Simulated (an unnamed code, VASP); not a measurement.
# AlAs: VASP beside the unnamed code

Contents of INCAR:

```
ALGO = Fast ; EDIFF = 1E-7
ENCUT = 520 ; GGA = PE
ISIF = 2 ; ISMEAR = 0
LASPH = T ; LCHARG = F
LREAL = F ; LWAVE = F
NBANDS = 16 ; NELM = 100
PREC = Accurate ; SIGMA = 0.02
```

The input KPOINTS:

```
k-points
0
Gamma
  9 9 4
```

POSCAR

```
AlAs
1.0
    4.0860841116      0.0265358726     -0.0198518745
   -2.0200613161      3.4988684682      0.0396657181
   -0.0326259128      0.0564375669      6.8875538374
Al As
2 2
Direct
    0.3512419480      0.6784783689      0.0066519382
    0.6487580520      0.3272364109      0.5066519382
    0.3329156051      0.6636004177      0.3693480618
    0.6670843949      0.3306848025      0.8693480618
```

Input for the unnamed code:

```yaml
crystal:
  lattice:
    - [4.0860841116, 0.0265358726, -0.0198518745]
    - [-2.0200613161, 3.4988684682, 0.0396657181]
    - [-0.0326259128, 0.0564375669, 6.8875538374]
  atoms:
    - { symbol: Al, position: [0.351241948, 0.6784783689, 0.0066519382] }
    - { symbol: Al, position: [0.648758052, 0.3272364109, 0.5066519382] }
    - { symbol: As, position: [0.3329156051, 0.6636004177, 0.3693480618] }
    - { symbol: As, position: [0.6670843949, 0.3306848025, 0.8693480618] }
basis:
  ecutwfc: 420
kpoints:
  mp_grid: { grid: [9, 9, 4] }
hamiltonian:
  xc: pbe
scf:
  occupations: { method: gaussian, width: 0.02 }
output:
  forces: true
  stress: true
  eigenvalues: true
  write_density: true
  write_potential: true
  elf: true
  volumetric_format: npy
```

Alike in both runs: task single point; functional PBE; k mesh 9 × 9 × 4; occupations gaussian, width 0.02 eV; no spin polarisation.

|  | VASP | unnamed code |
| --- | --- | --- |
| version | VASP 6.6.1 | unnamed code |
| potentials or method | VASP PAW PBE potentials, release 64 (Al, As) | scalar-relativistic, plane waves, PAW |
| plane-wave cutoff (eV) | 520 | 420 |
| valence electrons in the cell | 16 | 36 |

The unnamed code gave:

* gap on the k mesh at the Fermi level (eV): 1.05
* least direct gap on the mesh (eV): 1.05
* pressure (GPa): -2.9
* largest component of the traceless stress (GPa): 1.23
* rms of the force components (eV/Å): 0.384

Question: Which values does VASP return?

Answer: gap on the k mesh at the Fermi level (eV): 1.06; least direct gap on the mesh (eV): 1.06; pressure (GPa): -2.8; largest component of the traceless stress (GPa): 1.24; rms of the force components (eV/Å): 0.387.

Atom by atom the forces differ by 0.003 eV/Å (rms over components). The two sets of potentials don't hold the same shells in valence. The unnamed code warned: «near_symmetry_operations_not_taken».

Caveats: an odd mesh through Γ misses points on the zone boundary, where band edges often lie.

Time and hardware:

- unnamed code: 36 s of wall time on 1 thread (processor not recorded), started by `dft run input.yaml --threads 1 --pin off --max-ram 1331MiB --backend cpu --events-out ev --progress --plain --runs-dir out`.

Each time is that of a single run on a host shared with other jobs, which can slow it. A time includes anything else that the run computed. The unnamed code was a development build. These times show the scale of the cost.
